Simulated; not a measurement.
EuS under changes of volume

One of the cells (26.424 Å³/atom); the others are scaled copies at fixed shape and fractional positions:

```xyz
2
Lattice="0.0000 2.9785 2.9785 2.9785 0.0000 2.9785 2.9785 2.9785 0.0000" Properties=species:S:1:pos:R:3 pbc="T T T"
Eu    0.0000    0.0000    0.0000
S     2.9785    2.9785    2.9785
```

```yaml
Program: an electronic-structure code
Functional: BLYP
Potentials_or_basis: built-in PAW
Cutoff: "420 eV (not typed: the program's choice for these potentials)"
k_mesh: 8 × 8 × 8
Occupations: fermi-dirac, width 0.05 eV
Spin: collinear spin, ferromagnetic start
Starting_moments: "[7.0, 0.0] μB"
```

```csv
volume (Å³/atom),energy over the lowest point (meV/atom),pressure (GPa),moment (μB per cell)
24.838,?,?,?
25.367,12.56,2.9,6.96
25.895,4.96,1.7,6.97
26.424,0.89,0.7,6.98
26.952,0.00,-0.2,6.98
27.481,2.00,-1.0,6.99
28.009,6.60,-1.8,6.99
```

Task: What does the run at 24.838 Å³/atom give?

Result: Energy over the lowest point 24.17 meV/atom; pressure 4.1 GPa; moment 6.96 μB per cell.

Worked out: A Birch-Murnaghan fit of order 3 (a polynomial in V^(-2/3)) to the other rows has its minimum at 26.84 Å³/atom with B0 = V·E''(V) = 45 GPa and B' = 4.1. It gives 24.08 meV/atom at 24.838 Å³/atom, against the run's 24.17, and -dE/dV = 4.1 GPa, against 4.1. A straight line through the other rows of the moment, of slope 0.0114 μB per Å³/atom, extrapolates to 6.96 μB, against the run's 6.96.

Energies are extrapolated to zero smearing.

Caveats: a cell with one magnetic atom can't hold antiferromagnetic order, which such compounds often take; without U or exact exchange the f levels are misplaced, which can close gaps and shift moments and volumes; the PAW data sets come from PBE, with cores solved anew for the run's functional, which leaves a small shift of forces and pressure.

Run times: 7 timed runs behind this (BLYP single point; inputs of 2 atoms) took 2.6 to 3.1 s of wall time each (median 2.7 s), on 2 threads of Arm Neoverse V2. Launch command: `dft run input.yaml --threads 2 --pin off --max-ram 5120MiB --backend cpu --events-out ev --progress --plain --runs-dir out`. The hosts were shared, and the program was a development build.
